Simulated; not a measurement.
**PbO (Litharge): the effect of functional**

Crystal: PbO (Litharge).

```
Pb O
1.0
     3.96322    0.00000    0.00000
     0.00000    3.96322    0.00000
     0.00000    0.00000    4.97637
Pb O
2 2
Direct
  0.50000 0.00000 0.76000
  0.00000 0.50000 0.24000
  0.50000 0.50000 0.00000
  0.00000 0.00000 0.00000
```

The cell isn't the ideal one: volume scaled by 0.98.

Alike in all runs:

- Program: an electronic-structure code
- Task: single point
- Potentials or basis: all-electron LAPW, scalar-relativistic
- Cutoff: 298 eV (chosen from the basis error)
- Basis error allowed: 0.002 eV/atom
- k mesh: 7 × 7 × 6
- Occupations: fermi-dirac, width 0.05 eV
- Spin: no spin polarisation

```tsv
functional	gap on the mesh (eV)	pressure (GPa)	largest force (eV/Å)
LDA	1.36	-2.0	0.34
PBEsol	?	?	?
r2SCAN	1.68	1.5	0.13
```

Q: What does the run with functional PBEsol give?

A: gap on the mesh 1.33 eV; pressure 0.8 GPa; largest force 0.06 eV/Å.

Caveats: spin-orbit coupling is left out, which as a rule narrows the gap of such compounds by several tenths of an eV; an odd mesh through Γ misses points on the zone boundary, where band edges often lie.

Wall times with 4 atoms in the input: LDA single point, 34 s on 2 threads of Arm Neoverse V2; PBEsol single point, 37 s on 2 threads of Arm Neoverse V1; r2SCAN single point, 40 s on 2 threads of Arm Neoverse V2. The times give a sense of scale, and aren't a controlled comparison. The hosts were shared, so the times are rough. The program was a development build.
